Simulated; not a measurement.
# TaSeS: squeezing one contact

One table from this session's results is given with a row withheld; the runs are named, their logs left out.

Method: DFT, PBEsol, PAW with the program's default frozen-core files, scalar-relativistic.

2 further runs of the same task are left out: 2 that didn't finish.

## The starting structure

It takes space group P3m1 (No. 156, trigonal). Conventional cell: a = 3.433 Å, b = 3.433 Å, c = 6.400 Å, α = 90.00°, β = 90.00°, γ = 120.00°. Ta (site symmetry 3m) has 3 S at 2.49 Å and 3 Se at 2.62 Å as nearest neighbours. Around Se (site symmetry 3m) lie 3 Ta at 2.62 Å. Around S (site symmetry 3m) lie 3 Ta at 2.49 Å.

Coordinates:

```
CELL_PARAMETERS angstrom
3.43333 0.00000 0.00000
-1.71666 2.97335 0.00000
0.00000 0.00000 6.39995
ATOMIC_POSITIONS crystal
Ta 0.00000 0.00000 0.01060
Se 0.66667 0.33333 0.74391
S 0.33333 0.66667 0.24549
```

Atoms are numbered in the order of the input: Ta1, Se2, S3.

Set-up of the first run:

Input file input.yaml:

```yaml
crystal:
  lattice:
    - [3.4333277683, 0.0, 0.0]
    - [-1.7166638842, 2.9733490669, 0.0]
    - [0.0, 0.0, 6.39995]
  atoms:
    - { symbol: Ta, position: [0.0, 0.0, 0.010597] }
    - { symbol: Se, position: [0.6666666667, 0.3333333333, 0.743908] }
    - { symbol: S, position: [0.3333333333, 0.6666666667, 0.245495] }
kpoints:
  mp_grid: { grid: [10, 10, 5] }
scf:
  occupations: { method: fermi_dirac, width: 0.05 }
hamiltonian:
  xc: pbesol
  pseudopotentials: { kind: paw }
output:
  forces: true
  stress: true
  eigenvalues: true
  efg: { contact_densities: true }
  populations: true
```

Launch:

```
dft run input.yaml --threads 1 --pin off --max-ram 3072MiB --backend cpu --events-out ev --progress --plain --runs-dir out
```

Steps of the session up to this table: Shortest bond scaled by 1, PAW; Shortest bond scaled by 0.88, PAW; Shortest bond scaled by 0.76, PAW; Shortest bond scaled by 0.7, PAW; Shortest bond scaled by 0.58, PAW; Shortest bond scaled by 0.58, PAW (partial_waves polarizable).

One of the session's tables, all rows but one given; the rest of the session is left out.

| method | length (Å) | F from the given length (eV/cell) | force along the bond (eV/Å) | pressure (GPa) | largest force (eV/Å) |
| --- | --- | --- | --- | --- | --- |
| PAW | 1.443 | ? | ? | ? | ? |
| PAW | 1.741 | 6.507 | 30.330 | 38.09 | 30.819 |
| PAW | 1.891 | 3.121 | 16.267 | 20.33 | 16.726 |
| PAW | 2.189 | 0.467 | 3.942 | 1.93 | 4.414 |
| PAW | 2.488 | 0.000 | -0.115 | -4.36 | 0.450 |
| PAW (partial_waves polarizable) | 1.443 | – | 94.359 | 105.38 | 94.922 |

Q: Estimate the row for PAW, 1.443 from the others.

**Answer.** F from the given length (eV/cell): 23.453; force along the bond (eV/Å): 94.388; pressure (GPa): 105.42; largest force (eV/Å): 94.951. In the column «F from the given length (eV/cell)» it is the highest.

Caveats from the session: Spin-orbit coupling is left out, though the cell holds Ta; in elements this heavy it can shift bands and gaps by tenths of an eV. Warnings in the runs' records: gradients without spin orbit.

Timing: 6 timed runs behind this (inputs of 3 atoms) took 8.5 to 17 s of wall time each (median 16 s), on one thread of Intel Xeon Platinum 8488C (Sapphire Rapids). The hosts were shared, and the program was a development build.
